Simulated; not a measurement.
GeSe, 8 atoms in the cell. The structure is cubic, space group Fm-3m (No. 225). The conventional cell has a = 5.617 Å, b = 5.617 Å, c = 5.617 Å, α = 90.00°, β = 90.00°, γ = 90.00°. Se (site symmetry m-3m) has 6 Ge at 2.81 Å as nearest neighbours. Ge (site symmetry m-3m) is surrounded by 6 Se at 2.81 Å. Measurements of this composition are mostly on another form, of space group No. 62.

* Program: an electronic-structure code
* Task: density of states
* Functional: PBE
* Dispersion: D3(BJ)+ATM
* Potentials or basis: built-in PAW polarizable
* Cutoff: 420 eV
* Density cutoff: 1680 eV
* k mesh: 5 × 5 × 5
* Occupations: tetrahedron
* Spin: collinear spin, antiferromagnetic start
* Starting moments: [0.5, -0.5, 0.5, -0.5, 0.0, 0.0, 0.0, 0.0] μB
* Driver: chain
* Conventional: yes

Potentials or basis: built-in PAW polarizable.

Command:

```console
$ python run.py
```

Hardware: 2 threads of Arm Neoverse V2, with other jobs on the host.

Q: Estimate the wall time of this run.

A: Wall time 30 s on 2 threads of Arm Neoverse V2, with other jobs on the host, peak memory 1.3 GiB. Counts: scf iterations 13, plane waves 3431, k points 18, bands 80, engine runs 1.
